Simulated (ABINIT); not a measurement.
The system is Ag2S.

```xyz
3
Lattice="0.0000 3.1240 3.1240 3.1240 0.0000 3.1240 3.1240 3.1240 0.0000" Properties=species:S:1:pos:R:3 pbc="T T T"
Ag    1.5620    1.5620    1.5620
Ag    4.6860    4.6860    4.6860
S     0.0000    0.0000    0.0000
```

The cell is a database's computed one.

Program: ABINIT 10.8.3 (patched build). Alike in all runs: no spin polarisation; cell as given; cutoff (eV) 544; smearing fermi-dirac 0.05 eV. Hardware: 1 thread of Arm Neoverse V2, on a shared host.

Q: Order these runs on this cell by their wall time, lowest first.
A. task band structure; level LDA-PZ; potentials or basis JTH PAW LDA v2.0; k mesh 7 × 7 × 7; mesh quality not flagged
B. task single point; level LDA; potentials or basis JTH PAW LDA v2.0; k mesh 4 × 4 × 4; mesh quality coarse
C. task single point; level PBE; potentials or basis JTH PAW PBE v2.0; k mesh 6 × 6 × 6; mesh quality not flagged

A: B (7.4 s), C (19 s), A (100 s).

Caveats: some runs use coarse meshes.
